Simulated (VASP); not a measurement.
Wanted: the native input for a VASP 6.6.1 run.

```
Task                   : single point
Functional             : PBE
Potentials or basis    : VASP PAW PBE potentials, release 64 (Hg, Pt)
Cutoff                 : 900 eV
k mesh                 : 13 × 13 × 10
Occupations            : methfessel-paxton, width 0.05 eV
Spin                   : no spin polarisation
Further INCAR settings : ADDGRID = False; ALGO = Normal; EDIFF = 1e-08; NBANDS = 18
```

The structure of HgPt lies in POSCAR:

```
HgPt
1.0
    2.9710000000      0.0000000000      0.0000000000
    0.0000000000      2.9710000000      0.0000000000
    0.0000000000      0.0000000000      3.8250000000
Hg Pt
1 1
Direct
    0.0000000000      0.0000000000      0.0000000000
    0.5000000000      0.5000000000      0.5000000000
```

One way to write it, as run:

INCAR

```
  ADDGRID = F
  ALGO = Normal
  EDIFF = 1E-8
  ENCUT = 900
  GGA = PE
  ISIF = 2
  ISMEAR = 1
  LASPH = T
  LCHARG = F
  LREAL = F
  LWAVE = F
  NBANDS = 18
  NELM = 100
  PREC = Accurate
  SIGMA = 0.05
```

KPOINTS

```
k-points
0
Gamma
  13 13 10
```

Potentials or basis: VASP PAW PBE potentials, release 64 (Hg, Pt).

Launch:

```bash
$ cat potpaw_PBE.64/Hg/POTCAR potpaw_PBE.64/Pt/POTCAR > POTCAR
$ mpirun -np 1 vasp_std > vasp.out
```

Results of the run:

```json
{
  "Pressure": "13.4 GPa",
  "Band gap on the k mesh": "none (metal or under the smearing width)"
}
```

It took 4.7 min on 1 thread of AMD EPYC 7571 (shared host), peak memory 0.33 GiB.
